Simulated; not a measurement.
Here is a calculation.

input.yaml

```yaml
crystal:
  lattice:
    - [0.0, 2.23455, 2.23455]
    - [2.23455, 0.0, 2.23455]
    - [2.23455, 2.23455, 0.0]
  atoms:
    - { symbol: Nb, position: [0.0, 0.0, 0.0] }
    - { symbol: C, position: [0.5, 0.5, 0.5] }
kpoints:
  mp_grid: { grid: [7, 7, 7] }
scf:
  occupations: { method: fermi_dirac, width: 0.05 }
hamiltonian:
  xc: lda
  pseudopotentials: { kind: all_electron, lapw: { basis_error: 0.001 } }
output:
  forces: true
  stress: true
elastic:
  mode: relaxed_ion
  stencil: two_point
```

Potentials or basis: all-electron LAPW, scalar-relativistic.

Run with:

```console
$ dft run input.yaml --threads 1 --pin off --max-ram 3072MiB --backend cpu --events-out ev --progress --plain --runs-dir out
```

(1) Predict the elastic constants C11, C12, C44.

(2) What does it give for the Voigt bulk modulus?

(3) Predict the band gap on the k mesh.

(4) Predict the pressure.

Results:

(1) 665, 111, 126 GPa.

(2) 296 GPa.

(3) none (metal or under the smearing width).

(4) -8.9 GPa.

Caveat: a metal's response needs a denser mesh; the cell is more than 3 GPa from zero pressure, which shifts response properties; elastic constants of metals need much finer meshes, so these are rough.

The LDA elastic-constant run behind this (2 atoms in its input) took 37 s on one thread of Arm Neoverse V1, with a peak memory of 0.34 GiB. The host was shared with other jobs. The program was a development build.
